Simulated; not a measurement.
Mo2N under pressure

The calculation used DFT r2SCAN, scalar-relativistic, plane waves, PAW. Settings: 500 eV cutoff, 18×18×18 k-mesh, Gaussian smearing of 0.10 eV, no spin polarisation.

Starting point, cell and atoms relaxed:

```
Mo N
1.0
     1.44029    0.83155    4.99083
    -1.44029    0.83155    4.99083
     0.00000   -1.66310    4.99083
Mo N
2 1
Direct
  0.24283 0.24283 0.24283
  0.75717 0.75717 0.75717
  0.00000 0.00000 0.00000
```

Cell and atoms are relaxed at each pressure within the symmetry of the start, at zero temperature, so transitions that lower the symmetry aren't seen. The k-mesh given is that at zero pressure and may differ at others. a, b and c are the lengths of the cell vectors above.

A cell with an odd number of electrons and no spin polarisation is a metal by construction and may be lower with spin.

Pressures computed: -1, 1, 4, 12, 25, 50, 90 GPa.

(1) At which pressure does the cell have a = 5.203, b = 5.203 and c = 5.203 Å?

## Answers

(1) About 12 GPa, where V/V0 = 0.966.

Run times: 8 of the runs behind this (inputs of 3 atoms) needed 2.7 to 4.1 min of wall time each (median 3.4 min), on one thread of Intel Xeon Platinum 8259CL (Skylake/Cascade Lake) or Intel Xeon Platinum 8488C (Sapphire Rapids). The hosts were shared, so the times are rough. The program was a development build.
